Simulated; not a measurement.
**MgCl2: an axial (c/a) deformation path**

The task here is to estimate one member of a computed series from the others.

The COD entry's cell or inner coordinates are ideal or old and differ from later refinements, so a difference from it is no clean test against experiment.

Computed with an electronic-structure code (DFT PBE+D3(BJ), scalar-relativistic, plane waves, PAW, unless a step's input says otherwise).

### The structure to begin with

It takes space group R-3m (No. 166, trigonal). The conventional cell has a = 3.596 Å, b = 3.596 Å, c = 17.589 Å, α = 90.00°, β = 90.00°, γ = 120.00°. Around Mg (site symmetry -3m) lie 6 Cl at 2.54 Å. Around Cl (site symmetry 3m) lie 3 Mg at 2.54 Å.

As a file:

```cif
data_structure
_symmetry_space_group_name_H-M 'R-3m:H'
_symmetry_Int_Tables_number 166
_cell_length_a 3.5960
_cell_length_b 3.5960
_cell_length_c 17.5890
_cell_angle_alpha 90.000
_cell_angle_beta 90.000
_cell_angle_gamma 120.000
_cell_volume 196.98
loop_
_atom_site_label
_atom_site_type_symbol
_atom_site_symmetry_multiplicity
_atom_site_Wyckoff_symbol
_atom_site_fract_x
_atom_site_fract_y
_atom_site_fract_z
_atom_site_occupancy
Mg1 Mg 3 a 0.00000 0.00000 0.00000 1
Cl1 Cl 6 c 0.33333 0.66667 0.91667 1
```

The cell is taken as given, not relaxed at this level.

Set-up of the first run:

At fixed volume and fractional coordinates, lengths along (0.000, 0.000, 1.000) are scaled against those across it; ρ is that ratio over its starting value.

Contents of input.yaml:

```yaml
crystal:
  lattice:
    - [1.8980902164, 1.0958628974, 5.2609702346]
    - [-1.8980902164, 1.0958628974, 5.2609702346]
    - [0.0, -2.1917257948, 5.2609702346]
  atoms:
    - { symbol: Mg, position: [0.0, 0.0, 0.0] }
    - { symbol: Cl, position: [0.25, 0.25, 0.25] }
    - { symbol: Cl, position: [0.75, 0.75, 0.75] }
basis:
  ecutwfc: 420
kpoints:
  mp_grid: { grid: [9, 9, 9] }
hamiltonian:
  xc: pbe
  dispersion: d3bj
scf:
  occupations: { method: gaussian, width: 0.05 }
output:
  forces: true
  stress: true
  eigenvalues: true
```

Command:

```bash
dft run input.yaml --threads 1 --pin off --max-ram 1228MiB --backend cpu --events-out ev --progress --plain --runs-dir out
```

Among the steps run: ρ = 0.850; At ρ = 1.200; ρ = 0.920; At ρ = 1.100; ρ = 0.960; At ρ = 1.050; Point ρ = 0.800; ρ = 1.300.

One table of the session follows, with a row left open; its other results are not shown here.

```
    ρ  ΔE (meV/atom)  pressure (GPa)  gap on the mesh (eV)
0.800           51.2            -1.7                  4.41
0.850           20.6            -1.7                  4.66
0.920           -2.5            -1.7                  5.02
0.960           -5.1            -1.7                  5.22
1.000            0.0            -1.6                  5.39
1.050           17.0            -1.6                  5.35
1.100              ?               ?                     ?
1.200          136.3            -1.2                  4.56
1.300          270.0            -0.7                  3.74
```

**Question.** Estimate the row for ρ = 1.100.

Worked estimate for «ΔE (meV/atom)». A straight line through the neighbours (1.050, 17.0) and (1.200, 136.3) gives 17.0 + (136.3 − 17.0) × (1.100 − 1.050) / (1.200 − 1.050) = 56.8; a parabola fitted to 4 rows on both sides gives 46.0.

The run gave: ΔE (meV/atom): 45.5; pressure (GPa): -1.5; gap on the mesh (eV): 5.16. In «ΔE (meV/atom)» the line misses by +11.3 and the parabola by +0.5.

Timing: 8 of the runs behind this (PBE+D3(BJ) single point; inputs of 3 atoms) took 4.4 to 5.3 s of wall time each (median 4.8 s), on one thread (processor not recorded). The program was a development build.
